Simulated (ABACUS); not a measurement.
## ZrPbO3: equation of state with r2SCAN

The system is ZrPbO3.

```
Pb Zr O
1.0
     4.13400    0.00000    0.00000
     0.00000    2.94500    2.94850
     0.00000   -2.94500    2.94850
Pb Zr O
1 1 3
Direct
  0.00000 0.00000 0.00000
  0.50000 0.53100 0.53100
  0.00000 0.52000 0.52000
  0.50000 0.03800 0.51800
  0.50000 0.51800 0.03800
```

```yaml
Program: ABACUS 3.10.1
Task: equation of state
Functional: r2SCAN
Potentials_or_basis: SG15 ONCV 1.2 PBE
Cutoff: 1320 eV
Density_cutoff: 5279 eV
Basis: plane waves
k_mesh: 4 × 4 × 4
Occupations: fermi-dirac, width 0.05 eV
Spin: no spin polarisation
```

| Quantity | Value |
| --- | --- |
| Equilibrium volume | 14.32 Å³/atom |
| Bulk modulus at fixed shape and positions | 168 GPa |
| Pressure derivative of the bulk modulus | 6.8 (rough: it moves with the points fitted) |

Energy against volume, from the lowest point:
```
volume (Å³/atom)  energy (meV/atom)
          13.497              26.77
          14.072               0.00
          14.646               1.13
          15.220              22.65
```

All runs of the series together: 3.7 min on 4 threads of Intel(R) Xeon(R) 6975P-C (Granite Rapids) (shared host).

Caveat: the k mesh is coarse (spacing up to 0.38 Å⁻¹), so the values aren't converged; the cell was scaled at fixed shape and fractional positions, which overstates the stiffness of a crystal with free parameters, most of all of layers and chains; the potentials were made for another functional, which shifts forces and pressure. The run has no spin-orbit coupling, so splittings on Pb are missing.
